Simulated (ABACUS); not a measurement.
# NiH (Fm-3m) in ABACUS: convergence with radius

Aim: find how far radius must go before the results for NiH settle, at PBE. This setting moves, with any that are tied to it; all else stays.

All numbers are computed with ABACUS 3.10.1; they aren't measurements. Logs are shortened: lines on timing, memory, paths and dates and some standing lists are left out, and cuts for length are marked.

## 1. The structure

It takes space group Fm-3m (No. 225, cubic). Conventional cell: a = 3.677 Å, b = 3.677 Å, c = 3.677 Å, α = 90.00°, β = 90.00°, γ = 90.00°. Ni (site symmetry m-3m) is surrounded by 6 H at 1.84 Å. Around H (site symmetry m-3m) lie 6 Ni at 1.84 Å.

The cell comes from a database or a generator and needn't be the stable form of this composition.

## 2. With radius 4.5 bohr

The input, INPUT:

```
INPUT_PARAMETERS
suffix              NiH
calculation         scf
basis_type          lcao
pseudo_dir          ./
orbital_dir         ./
symmetry            1
dft_functional      pbe
ecutwfc             100
pseudo_rcut         10
nspin               2
nbands              15
ks_solver           genelpa
smearing_method     gauss
smearing_sigma      0.00734986
scf_thr             1e-07
scf_nmax            100
mixing_type         broyden
mixing_beta         0.4
cal_force           1
cal_stress          1
out_mul             1
```

The input, STRU:

```
ATOMIC_SPECIES
Ni 58.6934 Ni.upf
H 1.0080 H.upf

NUMERICAL_ORBITAL
Ni_confined-atom_4.5au_4s3p3d1f.orb
H_confined-atom_4.5au_3s2p.orb

LATTICE_CONSTANT
1.8897261246

LATTICE_VECTORS
0.0000000000 1.8386712457 1.8386712457
1.8386712457 0.0000000000 1.8386712457
1.8386712457 1.8386712457 0.0000000000

ATOMIC_POSITIONS
Direct

Ni
0.0
1
0.0000000000 0.0000000000 0.0000000000 1 1 1 mag 1

H
0.0
1
0.5000000000 0.5000000000 0.5000000000 1 1 1 mag 0
```

The input, KPT:

```
K_POINTS
0
Gamma
11 11 11 0 0 0
```

Potentials or basis: PseudoDojo NC SR 0.5 PBE standard, TZDP LCAO (the cutoffs set its grid).

The run is started by

```bash
$ OMP_NUM_THREADS=1 mpirun -np 4 abacus > log
```

running log:

```text
ABACUS v3.10.1

               Atomic-orbital Based Ab-initio Computation at UStc

 ------------------------------------------------------------------------------------

 READING GENERAL INFORMATION
                           global_out_dir = OUT.NiH/
                           global_in_card = INPUT
                               pseudo_dir = ./
                              orbital_dir = ./
                                    DSIZE = 4
                                    GSIZE = 1

 READING UNITCELL INFORMATION
                                    ntype = 2
                  lattice constant (Bohr) = 1.88973
              lattice constant (Angstrom) = 1

 READING ATOM TYPE 1
                               atom label = Ni
                      L=0, number of zeta = 4
                      L=1, number of zeta = 3
                      L=2, number of zeta = 3
                      L=3, number of zeta = 1
             number of atom for this type = 1
               magnetization of element 1 = 1

 READING ATOM TYPE 2
                               atom label = H
                      L=0, number of zeta = 3
                      L=1, number of zeta = 2
             number of atom for this type = 1
               magnetization of element 2 = 0

                        TOTAL ATOM NUMBER = 2
DIRECT COORDINATES
    atom                   x                   y                   z     mag                  vx                  vy                  vz
taud_Ni1            0.0000000000        0.0000000000        0.0000000000  1.0000        0.0000000000        0.0000000000        0.0000000000
taud_H1            0.5000000000        0.5000000000        0.5000000000  0.0000        0.0000000000        0.0000000000        0.0000000000
[... 443 lines left out ...]
----------------------------------------------------------

 charge density convergence is achieved
 final etot is -4581.6775605 eV
 EFERMI = 17.76791901 eV

 STATE ENERGY(eV) AND OCCUPATIONS    NSPIN == 2
SPIN UP :
 1/56 kpoint (Cartesian) = 0.0000 0.0000 0.0000 (352 pws)
       1       -85.3093    0.000751315
       2       -45.6339    0.000751315
       3       -45.6339    0.000751315
       4       -45.6339    0.000751315
       5        5.23724    0.000751315
       6        15.7179    0.000751315
       7        15.7179    0.000751315
       8        15.7179    0.000751315
       9        16.5729    0.000751315
      10        16.5729    0.000751315
      11        32.7047        0.00000
      12        39.1247        0.00000
      13        39.1247        0.00000
      14        39.1247        0.00000
      15        44.1665        0.00000
[... 71 lines left out ...]
       2       -45.7759     0.00601052
       3       -45.6541     0.00601052
       4       -45.6541     0.00601052
       5        10.8418     0.00601052
       6        13.1467     0.00601052
       7        15.4838     0.00601052
       8        15.4838     0.00601052
       9        17.2760     0.00601052
      10        17.2760     0.00601052
      11        21.8137        0.00000
      12        31.0298        0.00000
      13        38.8521        0.00000
      14        38.8521        0.00000
      15        40.1678        0.00000

[... levels at 106 further k points ...]

-------------------------------------------------
 Total Magnetism (uB)
-------------------------------------------------
                        Ni1        -0.0000000348
                         H1         0.0000000472
-------------------------------------------------

 correction force for each atom along direction 1 is 2.43671e-14
 correction force for each atom along direction 2 is 1.66414e-14
 correction force for each atom along direction 3 is -1.07899e-14
------------------------------------------------------------------------------------------
 TOTAL-FORCE (eV/Angstrom)
------------------------------------------------------------------------------------------
                       Ni1         0.0000000000         0.0000000000         0.0000000000
                        H1         0.0000000000         0.0000000000         0.0000000000
------------------------------------------------------------------------------------------

----------------------------------------------------------------
 TOTAL-STRESS (KBAR)
----------------------------------------------------------------
        64.5078508237        -0.0000000000        -0.0000000000
         0.0000000000        64.5078508237        -0.0000000000
        -0.0000000000         0.0000000000        64.5078508237
----------------------------------------------------------------
 TOTAL-PRESSURE: 64.507851 KBAR

 --------------------------------------------
 !FINAL_ETOT_IS -4581.6775604546219256 eV
 --------------------------------------------
```

Wall time 8.5 s (4 MPI ranks of Intel Xeon Platinum 8259CL at 2.50GHz (Skylake/Cascade Lake), shared host); peak memory 0.36 GiB.

What came out:

```
Free energy            : -4581.6776 eV
Pressure               : 6.5 GPa
Band gap on the k mesh : none (metal or under the smearing width)
Net moment             : 0.00 μB per cell
Absolute moment        : 0.00 μB per cell
Mulliken charges       : Ni +0.34; H -0.34 e
```

## 3. With radius 5 bohr

INPUT is that of step 2.

Edit STRU of step 2 so:

```diff
@@ -5,4 +5,4 @@
 NUMERICAL_ORBITAL
-Ni_confined-atom_4.5au_4s3p3d1f.orb
-H_confined-atom_4.5au_3s2p.orb
+Ni_confined-atom_5au_4s3p3d1f.orb
+H_confined-atom_5au_3s2p.orb
```

KPT is that of step 2.

Potentials or basis: PseudoDojo NC SR 0.5 PBE standard, TZDP LCAO (the cutoffs set its grid).

The run is started by

```bash
$ OMP_NUM_THREADS=1 mpirun -np 4 abacus > log
```

It took 13 s on 4 MPI ranks of Intel Xeon Platinum 8259CL at 2.50GHz (Skylake/Cascade Lake), shared host; peak memory 0.4 GiB.

Results:

* Free energy: -4581.7019 eV
* Pressure: 8.2 GPa
* Band gap on the k mesh: none (metal or under the smearing width)
* Net moment: 0.00 μB per cell
* Absolute moment: 0.00 μB per cell
* Mulliken charges: Ni +0.73; H -0.73 e

## 4. With radius 6 bohr

INPUT is that of step 3.

Edit STRU of step 3 so:

```diff
@@ -5,4 +5,4 @@
 NUMERICAL_ORBITAL
-Ni_confined-atom_5au_4s3p3d1f.orb
-H_confined-atom_5au_3s2p.orb
+Ni_confined-atom_6au_4s3p3d1f.orb
+H_confined-atom_6au_3s2p.orb
```

KPT is that of step 3.

The run is started by

```bash
$ OMP_NUM_THREADS=1 mpirun -np 4 abacus > log
```

It took 22 s on 4 MPI ranks of Intel Xeon Platinum 8259CL at 2.50GHz (Skylake/Cascade Lake), shared host; peak memory 0.44 GiB.

Results:

```yaml
Free_energy: -4581.6891 eV
Pressure: 9.1 GPa
Band_gap_on_the_k_mesh: none (metal or under the smearing width)
Net_moment: 0.00 μB per cell
Absolute_moment: 0.00 μB per cell
Mulliken_charges: Ni +0.55; H -0.55 e
```

## 5. With radius 7 bohr

INPUT is that of step 4.

Edit STRU of step 4 so:

```diff
@@ -5,4 +5,4 @@
 NUMERICAL_ORBITAL
-Ni_confined-atom_6au_4s3p3d1f.orb
-H_confined-atom_6au_3s2p.orb
+Ni_confined-atom_7au_4s3p3d1f.orb
+H_confined-atom_7au_3s2p.orb
```

KPT is that of step 4.

The run is started by

```bash
$ OMP_NUM_THREADS=1 mpirun -np 4 abacus > log
```

Run time: 47 s. Hardware: 4 MPI ranks of Intel Xeon Platinum 8259CL at 2.50GHz (Skylake/Cascade Lake), shared host; peak memory 0.52 GiB.

It converged, with:

```
Free energy            : -4581.6892 eV
Pressure               : 8.1 GPa
Band gap on the k mesh : none (metal or under the smearing width)
Net moment             : 0.00 μB per cell
Absolute moment        : 0.00 μB per cell
Mulliken charges       : Ni +0.84; H -0.84 e
```

## 6. With radius 8 bohr

INPUT is that of step 5.

Edit STRU of step 5 so:

```diff
@@ -5,4 +5,4 @@
 NUMERICAL_ORBITAL
-Ni_confined-atom_7au_4s3p3d1f.orb
-H_confined-atom_7au_3s2p.orb
+Ni_confined-atom_8au_4s3p3d1f.orb
+H_confined-atom_8au_3s2p.orb
```

KPT is that of step 5.

Potentials or basis: PseudoDojo NC SR 0.5 PBE standard, TZDP LCAO (the cutoffs set its grid).

The run is started by

```bash
$ OMP_NUM_THREADS=1 mpirun -np 4 abacus > log
```

Wall time 97 s (4 MPI ranks of Intel Xeon Platinum 8259CL at 2.50GHz (Skylake/Cascade Lake), shared host); peak memory 0.56 GiB.

Results (log left out):

- Free energy: -4581.6971 eV
- Pressure: 8.0 GPa
- Band gap on the k mesh: none (metal or under the smearing width)
- Net moment: 0.00 μB per cell
- Absolute moment: 0.00 μB per cell
- Mulliken charges: Ni +0.32; H -0.32 e

## 7. With radius 9 bohr

INPUT is that of step 6.

Edit STRU of step 6 so:

```diff
@@ -5,4 +5,4 @@
 NUMERICAL_ORBITAL
-Ni_confined-atom_8au_4s3p3d1f.orb
-H_confined-atom_8au_3s2p.orb
+Ni_confined-atom_9au_4s3p3d1f.orb
+H_confined-atom_9au_3s2p.orb
```

KPT is that of step 6.

The run is started by

```bash
$ OMP_NUM_THREADS=1 mpirun -np 4 abacus > log
```

Wall time 2.9 min (4 MPI ranks of Intel Xeon Platinum 8259CL at 2.50GHz (Skylake/Cascade Lake), shared host); peak memory 0.68 GiB.

The run converged. Its results:

```yaml
Free_energy: -4581.7098 eV
Pressure: 8.2 GPa
Band_gap_on_the_k_mesh: none (metal or under the smearing width)
Net_moment: 0.00 μB per cell
Absolute_moment: 0.00 μB per cell
Mulliken_charges: Ni +0.47; H -0.47 e
```

## 8. With radius 10 bohr

INPUT is that of step 7.

Edit STRU of step 7 so:

```diff
@@ -5,4 +5,4 @@
 NUMERICAL_ORBITAL
-Ni_confined-atom_9au_4s3p3d1f.orb
-H_confined-atom_9au_3s2p.orb
+Ni_confined-atom_10au_4s3p3d1f.orb
+H_confined-atom_10au_3s2p.orb
```

KPT is that of step 7.

The run is started by

```bash
$ OMP_NUM_THREADS=1 mpirun -np 4 abacus > log
```

It took 4.3 min on 4 MPI ranks of Intel Xeon Platinum 8259CL at 2.50GHz (Skylake/Cascade Lake), shared host; peak memory 0.76 GiB.

The run converged. Its results:

| Property | Result |
| --- | --- |
| Free energy | -4581.7117 eV |
| Pressure | 8.5 GPa |
| Band gap on the k mesh | none (metal or under the smearing width) |
| Net moment | 0.00 μB per cell |
| Absolute moment | 0.00 μB per cell |
| Mulliken charges | Ni +0.31; H -0.31 e |

## 9. The series at a glance

```csv
radius,"energy less the tightest run, at zero smearing (meV/atom)",pressure (GPa),SCF cycles,CPU time (s)
4.5 bohr,17.05,6.45,13,34
5 bohr,4.89,8.16,13,52
6 bohr,11.29,9.07,13,89
7 bohr,11.24,8.07,13,190
8 bohr,7.29,7.98,13,390
9 bohr,0.90,8.22,13,690
10 bohr,0.00,8.53,13,1000
```

Against the tightest run, the energy stays within 1 meV/atom from 9 bohr on. Not settled before the last step: the pressure (to 0.1 GPa). The tightest run that finished is the yardstick and may itself not be fully converged.

Caveats: the atomic orbitals were generated for these runs and aren't a published set; the basis of atomic orbitals isn't converged, which shifts pressures, moduli and gaps.
